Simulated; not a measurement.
**Band structure of SrZn2**

```
Sr Zn
1.0
    -2.38950    3.89750    3.91000
     2.38950   -3.89750    3.91000
     2.38950    3.89750   -3.91000
Sr Zn
2 4
Cartesian
  0.0000 1.9487 0.4066
  2.3895 1.9487 3.5034
  2.3895 3.4220 -1.2903
  0.0000 4.3730 2.6197
  0.0000 0.4755 5.2003
  2.3895 -0.4755 1.2903
```

Atoms are numbered in the order listed.

The cell is COD entry 2310343, as deposited and not checked against the literature; nothing was relaxed.

Theory: DFT, PBE, all-electron LAPW, scalar-relativistic.

Settings: a Γ-centred 6×9×9 k mesh, Fermi–Dirac smearing of 0.05 eV, basis error target 1 meV/atom, no spin polarisation; this mesh doesn't keep the crystal's whole symmetry, which leaves small spurious terms.

Points in fractions of the reciprocal vectors of this cell: Γ (0, 0, 0), X (0.5, 0.5, -0.5), F2 (0.343, 0.657, -0.343), Σ0 (-0.343, 0.343, 0.343), Y0 (0.498, -0.498, 0.498), U0 (0.502, 0.498, -0.498). The path joins them by straight lines in the order Γ–X–F2–Σ0–Γ–Y0–U0–X–Γ; legs that retrace an earlier one aren't tabulated. Energies are in eV from the Fermi level.

(1) Metal or insulator at this level of theory?

(2) Tabulate bands 64 to 71, counted from the lowest band of the run, along the path.

Answers

(1) No gap opens: metallic or semimetallic.

(2) 
| k (1/Å) | point | band 64 | band 65 | band 66 | band 67 | band 68 | band 69 | band 70 | band 71 |
| --- | --- | --- | --- | --- | --- | --- | --- | --- | --- |
| 0.00 | Γ | -3.84 | -2.32 | -0.96 | -0.76 | -0.27 | -0.05 | 0.68 | 1.41 |
| 0.20 |  | -4.13 | -1.85 | -1.72 | -0.32 | -0.09 | -0.04 | 0.01 | 1.55 |
| 0.40 |  | -4.52 | -2.87 | -1.30 | -0.43 | -0.05 | 0.43 | 0.69 | 1.37 |
| 0.60 |  | -4.76 | -3.73 | -2.10 | -0.13 | 0.50 | 1.20 | 1.26 | 2.02 |
| 0.80 | X | -4.84 | -4.23 | -2.44 | -0.17 | 0.26 | 2.18 | 2.21 | 2.41 |
| 0.91 |  | -4.82 | -4.20 | -2.38 | -0.76 | 0.84 | 1.48 | 1.90 | 2.38 |
| 1.01 |  | -4.76 | -4.14 | -2.21 | -1.46 | 0.62 | 1.43 | 1.44 | 2.06 |
| 1.11 |  | -4.66 | -4.13 | -1.98 | -1.94 | -0.19 | 1.00 | 1.33 | 2.40 |
| 1.22 | F2 | -4.52 | -4.30 | -2.20 | -1.59 | -0.93 | 0.64 | 0.99 | 2.47 |
| 1.45 |  | -4.43 | -4.26 | -1.79 | -1.79 | -0.64 | 0.31 | 0.36 | 1.74 |
| 1.69 |  | -4.56 | -4.07 | -2.22 | -0.81 | -0.73 | 0.26 | 0.42 | 1.04 |
| 1.92 |  | -4.43 | -4.26 | -1.79 | -1.79 | -0.64 | 0.31 | 0.36 | 1.74 |
| 2.16 | Σ0 | -4.52 | -4.30 | -2.20 | -1.59 | -0.93 | 0.64 | 0.99 | 2.47 |
| 2.38 |  | -4.07 | -3.91 | -2.27 | -1.64 | -0.68 | 0.11 | 0.32 | 1.95 |
| 2.61 |  | -3.43 | -3.18 | -2.84 | -0.59 | -0.22 | -0.14 | -0.11 | 1.81 |
| 2.83 |  | -3.68 | -2.70 | -1.58 | -0.61 | -0.27 | -0.20 | 0.34 | 1.80 |
| 3.06 | Γ | -3.84 | -2.32 | -0.96 | -0.76 | -0.27 | -0.05 | 0.68 | 1.41 |
| 3.26 |  | -4.00 | -2.87 | -0.46 | -0.41 | -0.24 | 0.34 | 0.60 | 1.51 |
| 3.46 |  | -4.30 | -3.58 | -0.74 | -0.40 | 0.58 | 0.79 | 1.00 | 1.71 |
| 3.66 |  | -4.58 | -4.06 | -1.88 | -0.26 | 0.42 | 1.76 | 1.86 | 2.15 |
| 3.86 | Y0 | -4.84 | -4.23 | -2.44 | -0.17 | 0.26 | 2.18 | 2.21 | 2.41 |
| 4.15 |  | -5.05 | -3.33 | -1.67 | -0.21 | 0.44 | 0.84 | 1.25 | 1.72 |
| 4.43 |  | -5.33 | -1.64 | -1.62 | -0.53 | -0.24 | 0.53 | 0.82 | 1.26 |
| 4.71 |  | -5.05 | -3.33 | -1.67 | -0.21 | 0.44 | 0.84 | 1.25 | 1.72 |
| 5.00 | U0 | -4.84 | -4.23 | -2.44 | -0.17 | 0.26 | 2.18 | 2.21 | 2.41 |
| 5.00 |  | -4.84 | -4.23 | -2.44 | -0.17 | 0.26 | 2.18 | 2.21 | 2.41 |
| 5.00 |  | -4.84 | -4.23 | -2.44 | -0.17 | 0.26 | 2.18 | 2.21 | 2.41 |
| 5.00 |  | -4.84 | -4.23 | -2.44 | -0.17 | 0.26 | 2.18 | 2.21 | 2.41 |
| 5.00 | X | -4.84 | -4.23 | -2.44 | -0.17 | 0.26 | 2.18 | 2.21 | 2.41 |

Time and hardware: the run behind this (6 atoms in its input) took 7.9 min of wall time on 2 threads (processor not recorded). The program was a development build.
